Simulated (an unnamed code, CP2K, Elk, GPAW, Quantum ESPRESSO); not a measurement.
## Cost and result for the bulk modulus of HfO2

Space group Fm-3m (No. 225). a = 5.115 Å, b = 5.115 Å, c = 5.115 Å, α = 90.00°, β = 90.00°, γ = 90.00°
```
atom  site  symmetry       x       y       z
  Hf    4a      m-3m  0.0000  0.0000  0.0000
   O    8c      -43m  0.2500  0.2500  0.7500
```

Measurements of this composition are mostly on another form, of space group No. 14.

```tsv
rung	level	program and potentials	cutoff (eV)	k mesh	smearing	core time	chip	bulk modulus (GPa)	notes
GGA	PBE	GPAW, GPAW PAW data sets (gpaw-data 1.2.1)	800	7 × 7 × 7	fermi-dirac 0.05	-	AMD EPYC 9R14 Zen 4	252.3	-
GGA	PBE	GPAW, PAW data sets generated for this functional	800	7 × 7 × 7	fermi-dirac 0.05	-	Intel Xeon Platinum 8488C Sapphire Rapids	252.3	-
GGA + dispersion	PBEsol+D3(zero damping)	GPAW, PAW data sets generated for this functional	800	7 × 7 × 7	fermi-dirac 0.05	-	Intel Xeon Platinum 8488C Sapphire Rapids	276.2	-
GGA	PBEsol	unnamed code, all-electron LAPW, scalar-relativistic	-	9 × 9 × 9	fermi-dirac 0.05	1.7 min	Arm Neoverse V2	265.1	-
GGA + dispersion	BLYP+D3(zero damping)	GPAW, PAW data sets generated for this functional	800	7 × 7 × 7	fermi-dirac 0.05	-	Arm Neoverse V1	251.4	-
GGA	SOGGA	GPAW, PAW data sets generated for this functional	800	7 × 7 × 7	fermi-dirac 0.05	-	Arm Neoverse V1	271.9	-
GGA + dispersion	revPBE+D3(zero damping)	GPAW, the program's PAW data sets (release 1.2.1) made for this functional	800	7 × 7 × 7	fermi-dirac 0.05	-	Arm Neoverse V1	251.5	-
GGA + dispersion	PBE+D3(BJ)	GPAW, GPAW PAW data sets (gpaw-data 1.2.1)	800	7 × 7 × 7	fermi-dirac 0.05	-	Arm Neoverse V1	260.8	-
LDA + U (8 eV)	LDA+U (Hf d U = 8 eV)	GPAW, the program's PAW data sets (release 1.2.1) made for this functional	800	7 × 7 × 7	fermi-dirac 0.05	-	Arm Neoverse V1	247.3	-
GGA + dispersion	PBE+D4	GPAW, GPAW PAW data sets (gpaw-data 1.2.1)	800	7 × 7 × 7	fermi-dirac 0.05	-	Arm Neoverse V1	258.7	-
GGA	PBEsol	GPAW, PAW data sets generated for this functional	800	9 × 9 × 9	fermi-dirac 0.05	-	Arm Neoverse V2	270.9	-
GGA	PBE	GPAW, GPAW PAW data sets (gpaw-data 1.2.1)	800	9 × 9 × 9	fermi-dirac 0.05	-	Arm Neoverse V2	252.3	-
GGA	PBE	Quantum ESPRESSO, SSSP 1.3 efficiency PBE	816	9 × 9 × 9	fermi-dirac 0.05	-	Arm Neoverse V1	247.1	-
GGA	PBE	CP2K, POTENTIAL_UZH Hf GTH-PBE-q12, O GTH-PBE-q6; TZVP-MOLOPT-PBE-GTH basis	-	9 × 9 × 9	fermi-dirac 0.05	-	Arm Neoverse V2	248.0	atomic basis
GGA	PBE	Elk, all-electron APW+lo, large basis	-	9 × 9 × 9	fermi-dirac 0.05	-	Arm Neoverse V2	245.3	-
```

Times are single runs on shared hosts, so they are rough; meshes, cutoffs and the tasks' sizes weigh on the time. Task: equation of state. All rows: no spin polarisation. Smearing widths are in eV. Meshes differ between rows, which moves values too. Meshes are those of the run's cell of 3 atoms unless a note names another. Runs on faulty files, with rough fits or with known faults for this quantity aren't shown. No row holds spin-orbit coupling.

By rung: LDA + U (8 eV) 247.3; GGA 245.3 to 271.9; GGA + dispersion 251.4 to 276.2; GGA in atomic bases 248.0 (GPa).

Cubic HfO2 comes out stiff with every functional, as expected for a dense fluorite lattice of strongly charged ions with some O 2p-Hf 5d covalency. The choice of GGA matters most: within GPAW, PBE gives 252.3 GPa, while PBEsol and SOGGA give 270.9 and 271.9 GPa. The latter two favour shorter equilibrium bonds, where the short-range repulsion is steeper. Dispersion probably acts in the same direction through its added attraction, raising PBE to 258.7 GPa with D4 and 260.8 GPa with D3(BJ).

GPAW lies above the all-electron results for both PBE and PBEsol, by amounts comparable to these dispersion shifts. Its PBE value is the same on both meshes, so the offset more likely stems from the data sets or the equation-of-state fit. The low LDA+U value is unusual for a functional that normally overbinds; the large U may weaken Hf-O covalency and expand the lattice, but without a plain LDA row this remains unproven. Resistance to uniform compression does not show that the cubic phase is stable against oxygen displacements or shear.

The version of Quantum ESPRESSO was 7.5.
